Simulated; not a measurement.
## Gradients around a point defect in TlBr with a Tl vacancy

Defect: a Tl vacancy, cell charge -1, 23 atoms; a supercell of TlBr (space group Cmcm) built from a Materials Project structure (computed, not necessarily an observed phase), with all atoms left at the host's positions.

```cif
data_Tl11Br12
_symmetry_space_group_name_H-M 'Amm2'
_symmetry_Int_Tables_number 38
_cell_length_a 9.9435
_cell_length_b 13.2585
_cell_length_c 12.4445
_cell_angle_alpha 90.000
_cell_angle_beta 90.000
_cell_angle_gamma 90.000
loop_
_atom_site_label
_atom_site_type_symbol
_atom_site_symmetry_multiplicity
_atom_site_Wyckoff_symbol
_atom_site_fract_x
_atom_site_fract_y
_atom_site_fract_z
Tl1 Tl 2 a 0.0000 0.5000 0.2223
Tl2 Tl 4 e 0.5000 0.6667 0.7223
Tl3 Tl 4 d 0.0000 0.6667 0.7223
Tl6 Tl 4 c 0.7500 0.5000 0.4444
Tl8 Tl 8 f 0.7500 0.6667 0.9444
Br12 Br 4 c 0.7500 0.5000 0.6966
Br14 Br 8 f 0.7500 0.6667 0.1966
Br18 Br 2 b 0.5000 0.5000 0.9701
Br19 Br 2 a 0.0000 0.5000 0.9701
Br20 Br 4 e 0.5000 0.6667 0.4701
Br21 Br 4 d 0.0000 0.6667 0.4701
```

One atom of each set is listed; the run and its k-mesh use a cell of 23 atoms with edges of 9.09, 12.44, 9.94 Å.

The vacancy sits at fractional position (0.5000, 0.5000, 0.2223).

Computed with an electronic-structure code: DFT, PBE, plane waves and PAW, scalar-relativistic, 420 eV cutoff, Γ-centred 3×3×2 k-points, Fermi–Dirac smearing 0.01 eV, cell charge -1.

C_Q = eQV_zz/h, which is 24.18 MHz for Q = 1 b and V_zz = 10²¹ V/m²; η = (V_xx − V_yy)/V_zz.

Moments used: Q(79Br) = 308.7 mb. A dash for C_Q marks nuclei without such a moment.

(1) What gradients do the nuclei at and around the defect feel?

Answers

(1) The run is not spin-polarised.

| site | atoms alike | distance (Å) | V_zz (10²¹ V/m²) | η | C_Q (MHz) |
| --- | --- | --- | --- | --- | --- |
| Br18 | 1 | 3.14 | -11.11 | 0.25 | -82.9 |
| Br14 | 4 | 3.34 | -5.74 | 0.06 | -42.8 |
| Tl6 | 2 | 3.72 | 2.84 | 0.70 | – |
| Br20 | 2 | 3.79 | -3.38 | 0.71 | -25.2 |
| Tl2 | 2 | 4.42 | 3.57 | 0.79 | – |
| Tl8 | 4 | 4.80 | 4.13 | 0.76 | – |
| Tl1 | 1 | 4.97 | 1.99 | 0.75 | – |
| Br19 | 1 | 5.88 | -0.99 | 1.00 | -7.37 |
| Br21 | 2 | 6.25 | -1.05 | 0.16 | -7.87 |
| Br12 | 2 | 6.40 | 1.46 | 0.20 | 10.9 |
| Tl3 | 2 | 6.65 | 2.71 | 0.39 | – |

In the pure host the sites of Br and Tl aren't cubic and carry a gradient already, which isn't given here, so their values aren't the defect's effect alone.

The defect repeats with the cell of 23 atoms, so it feels its images. Tl1, Br19, Br21, Br12 and Tl3 lie about as near to a second image as to the first, so V_zz and η there (zeros too) aren't those beside a lone defect. A uniform background compensates the cell's charge. Spin–orbit coupling is left out, which by the program's warning shifts gradients at and beside Tl by some per cent, and by up to a factor of two. The neighbours have not yet relaxed around the defect (largest force 0.24 eV/Å), so a real crystal will differ. Where η is near 1 the sign of V_zz means little.

Hardware: 1 thread of Intel Xeon 6975P-C (Granite Rapids) (x86_64; 32 cores open to the job, memory cap 3.0 GiB, no GPU), a shared host with a load of 0.3 a core. Wall time 56 s, CPU time 56 s, peak memory 1.5 GiB.
